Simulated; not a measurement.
## Trial inputs on ScCd

All trials start from this input:

```yaml
crystal:
  lattice:
    - [3.52625559, 0.0, 0.0]
    - [0.0, 3.52625559, 0.0]
    - [0.0, 0.0, 3.52625559]
  atoms:
    - { symbol: Sc, position: [0.5, 0.5, 0.5] }
    - { symbol: Cd, position: [0.0, 0.0, 0.0] }
basis:
  ecutwfc: 420
kpoints:
  mp_grid: { grid: [4, 4, 4] }
hamiltonian:
  xc: pbe
scf:
  occupations: { method: gaussian, width: 0.1 }
output:
  forces: true
  stress: true
  eigenvalues: true
```

Command:

```bash
dft run input.yaml --threads 1 --pin off --max-ram 1331MiB --backend cpu --events-out ev --progress --plain --runs-dir out
```

The run converges in 6 SCF iterations on 10 irreducible k-points: pressure 1.10 GPa, no gap.

These settings were drawn at random to show what each does; none of the numbers is a converged property of the crystal. Each trial's input is given as a difference from the reference's; energies are extrapolated to zero smearing where there is one, and pressure is positive in compression. Charged cells sit in a uniform background, and their pressures hang on that convention.

**Question.** Trial 1:

```diff
 basis:
-  ecutwfc: 420
+  ecutwfc: "22 Ha"
 kpoints:
-  mp_grid: { grid: [4, 4, 4] }
+  mp_grid: { grid: [4, 2, 5] }
 hamiltonian:
-  xc: pbe
+  xc: revpbe
+  dispersion: d3bj
 scf:
-  occupations: { method: gaussian, width: 0.1 }
+  occupations: { method: tetrahedron }
+  max_iter: 30
+  convergence: { dr2_threshold: "1e-8 eV" }
+md:
+  n_steps: 4
+  timestep: 1.0
+  ensemble: nvt_langevin
```

How does this run end?

**Answer.** The program refuses the input:

```text
Error: invalid value for `md.temperature`: is required — the nvt_* ensembles, npt_langevin and the maxwell_boltzmann velocity draw need a target temperature in K
```

Next try, with these keys changed back:

```diff
-md:
-  n_steps: 4
-  timestep: 1.0
-  ensemble: nvt_langevin
```

The run converges in 8 SCF iterations on 18 irreducible k-points: pressure -3.99 GPa, no gap. It warns that the printed bands weren't solved further after the SCF; that the SCF threshold is loose for the stress; that the mesh lowers the symmetry; that forces and stress under tetrahedra may miss the energy's slope.

**Question.** Trial 2:

```diff
 kpoints:
-  mp_grid: { grid: [4, 4, 4] }
+  mp_grid: { grid: [2, 2, 2] }
```

What does the program give?

**Answer.** The run converges in 7 SCF iterations on 4 irreducible k-points: energy 115 meV per atom below the reference, pressure -0.31 GPa, no gap.

**Question.** Trial 3:

```diff
 basis:
+  xc_grid: 4
 scf:
-  occupations: { method: gaussian, width: 0.1 }
+  occupations: { method: methfessel_paxton, width: 0.28 }
+  mixing: { algorithm: msr1, beta: 0.11 }
+  max_iter: 92
```

What does the program give?

**Answer.** The run converges in 7 SCF iterations on 10 irreducible k-points: energy 4.96 meV per atom below the reference, pressure 1.08 GPa, no gap.

**Question.** Trial 4:

```diff
 basis:
-  ecutwfc: 420
+  ecutwfc: 280
 kpoints:
-  mp_grid: { grid: [4, 4, 4] }
+  mp_grid: { grid: [2, 2, 5] }
 hamiltonian:
-  xc: pbe
+  xc: revpbe
+  hubbard: { sites: [{ species: Cd, l: d, u_eff: 3.7 }] }
 scf:
-  occupations: { method: gaussian, width: 0.1 }
+  occupations: { method: gaussian, width: "0.02 Ry" }
+  n_extra_bands: 1
```

How does this run end?

**Answer.** The run converges in 7 SCF iterations on 9 irreducible k-points: pressure 2.95 GPa, no gap. It warns that the cutoff lies under the recommended one, 420 eV for these potentials; that the count of filled bands differs between k-points; that the mesh lowers the symmetry. Under a U the state reached may not be the lowest.

**Question.** Trial 5 (origin moved):

```diff
 crystal:
   atoms:
-    - { symbol: Sc, position: [0.5, 0.5, 0.5] }
-    - { symbol: Cd, position: [0.0, 0.0, 0.0] }
+    - { symbol: Sc, position: [1.005, 0.979, 0.953] }
+    - { symbol: Cd, position: [0.505, 0.479, 0.453] }
 scf:
-  occupations: { method: gaussian, width: 0.1 }
+  occupations: { method: tetrahedron }
+  n_extra_bands: 1
+  mixing: { algorithm: msr1, preconditioner: none }
+  initial_density: { chi_scale: 0, normalization: atom }
+  max_iter: 60
```

How does this run end?

**Answer.** The run converges in 7 SCF iterations on 10 irreducible k-points: energy 16.3 meV per atom below the reference, pressure 0.97 GPa, no gap. It warns that the printed bands weren't solved further after the SCF; that forces and stress under tetrahedra may miss the energy's slope.

**Question.** Trial 6:

```diff
 basis:
-  ecutwfc: 420
+  ecutwfc: "21 Ha"
+  precision: f64
 kpoints:
-  mp_grid: { grid: [4, 4, 4] }
+  mp_grid: { kspacing: 0.79 }
 hamiltonian:
-  xc: pbe
+  xc: pbesol
```

What happens?

**Answer.** The run converges in 6 SCF iterations on 4 irreducible k-points: pressure -2.45 GPa, no gap.

**Question.** Trial 7:

```diff
 kpoints:
-  mp_grid: { grid: [4, 4, 4] }
+  mp_grid: { kspacing: 0.44 }
+  band_path: { path: [VBM, CBM], npoints: 5 }
 hamiltonian:
-  xc: pbe
+  xc: lda
```

What does the program give?

**Answer.** The run converges in 6 SCF iterations on 10 irreducible k-points: pressure -5.27 GPa, no gap.

**Question.** Trial 8:

```diff
+total_charge: 2
 kpoints:
-  mp_grid: { grid: [4, 4, 4] }
+  mp_grid: { grid: [3, 3, 3] }
 scf:
+  mixing: { ndim: 4 }
+  initial_density: { chi_scale: 0, normalization: atom }
+  max_iter: 68
+accuracy: medium
```

What happens?

**Answer.** The run converges in 9 SCF iterations on 4 irreducible k-points: pressure 29.66 GPa (with the neutralising background of the charged cell), no gap.

**Question.** Trial 9:

```diff
 scf:
-  occupations: { method: gaussian, width: 0.1 }
+  occupations: { method: fermi_dirac, width: "100 K" }
+  convergence: { dr2_threshold: "1e-11 eV" }
```

What happens?

**Answer.** The run converges in 8 SCF iterations on 10 irreducible k-points: energy 3.35 meV per atom above the reference, pressure 1.06 GPa, no gap.

**Question.** Trial 10:

```diff
 basis:
-  ecutwfc: 420
+  ecutrho_ratio: 6
 kpoints:
+  band_path: { path: [[0, 0, 0], [0.5, 0, 0], [0.5, 0.5, 0.5]], npoints: 4 }
 hamiltonian:
-  xc: pbe
+  xc: pbesol
```

What happens?

**Answer.** The run converges in 6 SCF iterations on 10 irreducible k-points: pressure -2.32 GPa, no gap.

Wall-clock times with 2 atoms in the input, where recorded: PBE single point (6 runs), 1.3 to 2 s each; PBEsol single point (2 runs), 1.8 to 2.7 s each; revPBE+U single point, 3.5 s; revPBE+D3(BJ) single point, 3.8 s; LDA single point, 9.1 s. They ran on one thread (processor not recorded). The times give a sense of scale, and aren't a controlled comparison. The program was a development build.
